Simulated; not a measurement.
A plane-wave DFT run (scalar-relativistic PAW potentials unless the input names others): input and command.

```yaml
crystal:
  lattice:
    - [-1.6577832568, 1.6577832568, 1.6577832568]
    - [1.6577832568, -1.6577832568, 1.6577832568]
    - [1.6577832568, 1.6577832568, -1.6577832568]
  atoms:
    - { symbol: Ti, position: [0.0, 0.0, 0.0] }
basis:
  ecutwfc: 500
kpoints:
  mp_grid: { grid: [18, 18, 18] }
hamiltonian:
  xc: r2scan
scf:
  occupations: { method: fermi_dirac, width: 5.0 }
  max_iter: 75
output:
  forces: true
  eigenvalues: true
  stress: true
```

```bash
dft run input.yaml --threads 1 --pin off --max-ram 2560MiB --backend cpu --events-out ev --progress --plain --runs-dir out
```

Abridged log:
```
Basis set: ecut = 500 eV, 459 PW (Γ), exchange–correlation on 96×96×96 points (64 copies of the dense FFT grid, shifted against one another)
Bands: 42, of which v1, the nominal top of the filled ones, is band 6 counted from 1 (5 counted from 0)
Symmetry: 48 space group operations
k-points: 195 of 5832
SCF iter   1: F=—  HF=-2534.400742 eV  |F-HF|=—  |Δ(HF+E_count)|=         —  Δρ=8.96e-2  dr2=1.61e0  dr2_τ=6.50e-2  ethr=1.77e-3  ⟨swp⟩=5.1  Hψ=31676  notcnv=0
SCF iter   2: F=—  HF=-2533.988793 eV  |F-HF|=—  |Δ(HF+E_count)|=   4.12e-1  Δρ=2.44e-2  dr2=4.20e-2  dr2_τ=3.18e-2  ethr=1.77e-3  ⟨swp⟩=2.1  Hψ=15900  notcnv=0
SCF iter   3: F=—  HF=-2533.995673 eV  |F-HF|=—  |Δ(HF+E_count)|=   6.88e-3  Δρ=8.85e-3  dr2=9.59e-3  dr2_τ=6.77e-4  ethr=3.50e-4  ⟨swp⟩=2.0  Hψ=9088  notcnv=0
SCF iter   4: F=—  HF=-2533.997611 eV  |F-HF|=—  |Δ(HF+E_count)|=   1.94e-3  Δρ=1.48e-3  dr2=1.70e-4  dr2_τ=2.58e-5  ethr=7.99e-5  ⟨swp⟩=1.0  Hψ=8190  notcnv=0
SCF iter   5: F=—  HF=-2533.997706 eV  |F-HF|=—  |Δ(HF+E_count)|=   9.55e-5  Δρ=1.74e-4  dr2=2.87e-6  dr2_τ=2.59e-7  ethr=1.41e-6  ⟨swp⟩=2.7  Hψ=12995  notcnv=0
SCF iter   6: F=—  HF=-2533.997707 eV  |F-HF|=—  |Δ(HF+E_count)|=   1.07e-6  Δρ=1.53e-5  dr2=5.11e-8  dr2_τ=6.33e-10  ethr=8.33e-10  ⟨swp⟩=5.5  Hψ=38726  notcnv=0
SCF iter   7: F=-2533.997707 eV  HF=-2533.997707 eV  |F-HF|=1.07e-10  |Δ(HF+E_count)|=   1.18e-8  Δρ=5.64e-7  dr2=3.87e-11  dr2_τ=1.36e-12  ethr=4.26e-10  ⟨swp⟩=2.0  Hψ=18322  notcnv=0
SCF 1 converged in 7 iterations: F = -2533.997707 eV  dr2 = 3.87e-11
SCF converged after 7 iterations
Free energy (F): -2533.997707 eV
Harris-Foulkes:  -2533.997707 eV  (|F-HF|=1.07e-10)
Internal energy: -2491.187050 eV  (E = F + TS)
E sigma→0 (E₀):  -2512.592379 eV
Entropy (-TS):   -42.810657 eV (-42810.657 meV/atom)
Fermi energy:    10.703774 eV
--- Forces (eV/Å), atoms counted from 1 ---
  atom   1  Ti     0.00000000     0.00000000     0.00000000
--- Stress (GPa, compression-positive) ---
       87.328953       0.000000       0.000000
        0.000000      87.328953       0.000000
        0.000000       0.000000      87.328953
  P = ⅓ Tr σ = 87.3290 GPa (873.290 kbar)
```

Problem. What should be changed?

Solution. The fault is a smearing of electronvolts (scf.occupations: {"method": "gaussian", "width": 0.1} → {"method": "fermi_dirac", "width": 5.0}, the first being the value of the sound run). Setting it back cures it. The run converged all the same, with an energy at zero smearing 8.4 eV/atom below the reference's, pressure 87.33 GPa, largest force 0.000 eV/Å, no gap on the mesh, so convergence alone doesn't show that an input is right. A reference run from the same start on usual settings converged with pressure -5.88 GPa, largest force 0.000 eV/Å, no gap on the mesh.

The run took 7.9 s on 1 thread of Intel(R) Xeon(R) 6975P-C (Granite Rapids) (shared host), peak memory 0.5 GiB.